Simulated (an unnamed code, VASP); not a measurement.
# Li28F27 (start site: Li_i (8-fold void)) in two plane-wave programs, part 2 of 2

Aim: how closely do two programs agree when they are given the same cell, functional and k mesh? Of the first pair: The structure shown is the start of the unnamed-code relaxation below; VASP solves that cell, so the two are compared at the walk's first step.

VASP 6.6.1 and the unnamed code.

So far. Step 3 (VASP: single point, HSE06, start cell, pair 1): The run ends at a pressure of 9.01 GPa, with forces up to 0.11 eV/Å.

## 4. Differences

Known differences besides the potentials themselves: exact exchange at q = 0 is treated differently, which shows on coarse meshes; VASP keeps PBE cores, the unnamed code makes them for the functional; fixed occupations in the unnamed code, narrow Gaussian smearing in VASP; the cutoff is 420 eV in the unnamed code and 650 eV in VASP (PREC = Accurate, projectors in real space); VASP takes a coarser grid for exact exchange (PRECFOCK = Fast). Total energies have different zeros and are not compared.

Forces on 7 of the 55 atoms, those with the largest forces and the largest differences (eV/Å; atoms numbered as in POSCAR):

```
atom         unnamed x, y, z            VASP x, y, z
 F33  -0.120, -0.034, -0.033  -0.100, -0.017, -0.016
 F34     0.035, 0.118, 0.032     0.019, 0.095, 0.018
 F36     0.034, 0.032, 0.119     0.019, 0.019, 0.096
 F37     0.046, 0.046, 0.046     0.039, 0.038, 0.037
 F52  -0.033, -0.033, -0.120  -0.016, -0.016, -0.100
 F54  -0.033, -0.120, -0.033  -0.016, -0.099, -0.015
 F55     0.122, 0.034, 0.034     0.102, 0.019, 0.019
```

The forces differ by 8.4 meV/Å r.m.s., which is 34.2 % of the r.m.s. force of 0.025 eV/Å (both taken over all components). The cell carries a charge of -1 e against a uniform background, so its pressure also hangs on how the neutralising background is counted, and in a defect's cell a gap may be the spacing between its levels.

## 5. The unnamed code: relaxation, HSE06

This run makes the geometry at which the two programs are then compared.

The structure compared here is the end of the unnamed-code relaxation.

This is the run of step 2 again, met here at its other cell.

## 6. VASP: single point, HSE06, relaxed atoms in a fixed cell, pair 2

The same cell, functional and mesh now go to VASP, with its own data sets.

The run reads the wave functions of an earlier VASP run, which isn't shown here.

File INCAR:

```
SYSTEM = Li28F27
PREC = Accurate
ENCUT = 650
EDIFF = 1E-06
NELM = 100
ISMEAR = 0
SIGMA = 0.01
LREAL = Auto
ALGO = Normal
LHFCALC = .TRUE.
AEXX = 0.25
GGA = PE
HFSCREEN = 0.208
LASPH = .TRUE.
NELECT = 274
NBANDS = 175
PRECFOCK = Fast
LORBIT = 11
LWAVE = .FALSE.
LCHARG = .FALSE.
ISIF = 2
```

File POSCAR:

```
Li28F27
1.0
    0.0000000000      6.0098815500      6.0098815500
    6.0098815500      0.0000000000      6.0098815500
    6.0098815500      6.0098815500      0.0000000000
Li F
28 27
Direct
    0.0022028834      0.0032717825      0.0031235106
    0.0023852646      0.9893008942      0.3462364169
    0.9989622469      0.0226685551      0.6646049977
    0.0023617873      0.3463924788      0.9891397024
    0.0020930113      0.3325152664      0.3323601746
    0.0053106593      0.3129623594      0.6708759670
    0.9989586647      0.6647498163      0.0225216235
    0.0053002023      0.6710243229      0.3128222459
    0.9504399349      0.6158173175      0.6156856069
    0.3361599675      0.0018275007      0.0016743231
    0.3396433372      0.0053631595      0.3308431556
    0.3374002202      0.0032094998      0.6677231118
    0.3396407271      0.3309913147      0.0052157374
    0.3390010890      0.3302672165      0.3301230848
    0.3234998707      0.3464449134      0.6675464244
    0.3374045994      0.6678720353      0.0030645590
    0.3235135847      0.6676994473      0.3462812383
    0.3570459267      0.6645457358      0.6644137484
    0.6653217624      0.0052843964      0.0051361012
    0.6646668029      0.0046574642      0.3302231727
    0.6804986963      0.9894536024      0.6676050592
    0.6646538073      0.3303751999      0.0045119515
    0.6681753218      0.3338100235      0.3336611509
    0.6667080699      0.3324757825      0.6676201302
    0.6805197394      0.6677524355      0.9892852429
    0.6667025174      0.6677689138      0.3323264722
    0.6472439843      0.6709727838      0.6708190879
    0.0542578511      0.7196159011      0.7194624620
    0.1699361770      0.1675951357      0.1674421347
    0.1696128965      0.1677938376      0.5002605768
    0.1706160841      0.1655827800      0.8362393387
    0.1696018434      0.5004116886      0.1676513586
    0.1625951305      0.4764299509      0.4762873604
    0.1931202935      0.5072249731      0.8592840823
    0.1706177920      0.8363841504      0.1654361632
    0.1930954688      0.8594472961      0.5070546255
    0.1732310377      0.8392963875      0.8391390981
    0.5021527373      0.1678249725      0.1676762410
    0.5023432510      0.1681086869      0.4998960367
    0.5018273696      0.1676135423      0.8354706900
    0.5023401715      0.5000421003      0.1679619497
    0.5044756195      0.4992739943      0.4991201415
    0.5021428878      0.5003299169      0.8351319570
    0.5018272105      0.8356215623      0.1674643528
    0.5021335493      0.8352760141      0.5001868141
    0.5000658760      0.8362780272      0.8361300540
    0.8343383932      0.1680892790      0.1679435728
    0.8336480239      0.1699226959      0.4992363802
    0.8345975350      0.1678192984      0.8352226298
    0.8336451591      0.4993864203      0.1697716214
    0.8306261763      0.4965342555      0.4963832570
    0.8106961928      0.4770303544      0.8285535102
    0.8345905735      0.8353744691      0.1676715969
    0.8107009539      0.8286941535      0.4768904257
    0.8410276152      0.8588552174      0.8586967256
```

File KPOINTS:

```
Automatic mesh
0
Gamma
1 1 1
0 0 0
```

Potentials, in the order of the species: Li_sv and F (PBE family, release 64).

Started as:

```
$ export OMP_NUM_THREADS=3
$ mpirun -np 1 vasp_gam
```

Numbers of over 12 decimals in the logs are rounded to 6 here.

Log:

```text
[... set-up lines as in an earlier step ...]
 entering main loop
       N       E                     dE             d eps       ncg     rms          rms(c)
DAV:   1    -0.296692733108E+03   -0.29669E+03   -0.48575E+00   380   0.866E+00    0.159E+00
DAV:   2    -0.296738995420E+03   -0.46262E-01   -0.52962E-01   492   0.188E+00    0.101E+00
DAV:   3    -0.296722236626E+03    0.16759E-01   -0.40555E-02   468   0.622E-01    0.644E-01
DAV:   4    -0.296718603312E+03    0.36333E-02   -0.62738E-03   484   0.206E-01    0.415E-01
[...]
DAV:   9    -0.296716597903E+03    0.97282E-05   -0.10376E-05   444   0.127E-02    0.283E-02
DAV:  10    -0.296716596384E+03    0.15187E-05   -0.37517E-06   348   0.787E-03    0.172E-02
DAV:  11    -0.296716596809E+03   -0.42406E-06   -0.17565E-06   284   0.583E-03
   1 F= -.29671660E+03 E0= -.29671660E+03  d E =-.162317E-23
```

OUTCAR, selected parts (step 6):

```text
  Total       24.4154310     24.4257993     24.4244268      5.4301105      5.4425285      5.4289433
  in kB       90.1046584     90.1429223     90.1378571     20.0397138     20.0855423     20.0354064
  external PRESSURE =      90.1284793 kB  Pullay stress =       0.0000000 kB

 POSITION                                       TOTAL-FORCE (eV/Angst)
 -----------------------------------------------------------------------------------
      0.03843      0.03201      0.03290         0.002250     -0.004620     -0.005662
      8.02642      2.09518      5.95992        -0.002621     -0.004755      0.002781
      4.13043      9.99784      6.13988         0.004347     -0.000059      0.003695
      8.02639      5.95881      2.09597        -0.002988      0.002846     -0.004891
      3.99582      2.01002      2.01096         0.001046      0.001808      0.000362
      5.91275      4.06380      1.91278        -0.000173      0.000814     -0.003572
      4.13042      6.13898      9.99869         0.003909      0.003670      0.000276
      5.91280      1.91188      4.06463        -0.000370     -0.002903      0.000091
      7.40119      9.41223      9.41302         0.016386      0.020616      0.021453
      0.02105      2.03034      2.03126         0.008524      0.009181      0.008711
      2.02056      4.02954      2.07345        -0.008412     -0.007305      0.036908
      4.03223      6.04067      2.04702        -0.006305     -0.003992      0.003756
      2.02056      2.07255      4.03042        -0.008379      0.037607     -0.007396
      3.96887      4.02136      4.02222        -0.037603      0.004623      0.005276
[...]
-----------------------------------------------------------------------------------
    total drift:                                0.001096      0.008304      0.011111

  FREE ENERGIE OF THE ION-ELECTRON SYSTEM (eV)
  ---------------------------------------------------
  free  energy   TOTEN  =      -296.7165968085 eV

  energy  without entropy=     -296.7165968085  energy(sigma->0) =     -296.71659681

[... 1 part as in an earlier step ...]

[... 2 further parts left out ...]
[key lines of the parts left out:]
E-fermi :   7.1016
```

The run ends at a pressure of 9.01 GPa, with forces up to 0.043 eV/Å.

## 7. Side by side

Both answers:

```
              quantity  unnamed  VASP  difference
gap on the k mesh (eV)   2.242  2.308      -0.066
```

The largest component of a force difference here is 28 meV/Å. A gap on the mesh is an upper bound, since the band edges may lie between its points. The cell carries a charge of -1 e against a uniform background, so its pressure also hangs on how the neutralising background is counted, and in a defect's cell a gap may be the spacing between its levels.

## 8. Summary of results

```yaml
r_m_s_force_difference_single_point_hse06_start_cell_pair_1: 8.4 meV/Å
difference_in_gap_on_the_k_mesh_single_point_hse06_relaxed_atoms_in_a_fixed_cell_pair_2: -0.066 eV
r_m_s_force_difference_single_point_hse06_relaxed_atoms_in_a_fixed_cell_pair_2: 8.4 meV/Å
```

In words: The difference in gap on the k mesh is -0.066 eV (single point, HSE06, relaxed atoms in a fixed cell, pair 2), within the 0.08 eV picked in this series as the mark of a large difference. How closely two codes agree says nothing of how well the functional describes the real material.

[Lines on the potential files, build, host, timing and source positions are cut from VASP's logs without a mark.]

[Logs are printed without paths, hosts, clocks, repeated set-up lines and the standing remarks that a program may print on its own settings, such as how far it seeks lower states.]

[Hosts, paths, dates, database ids (printed as entryN), source tags and the programs' standing remarks are cut or masked in the printed files.]

[VASP runs that did not converge can be left out without a line of their own.]
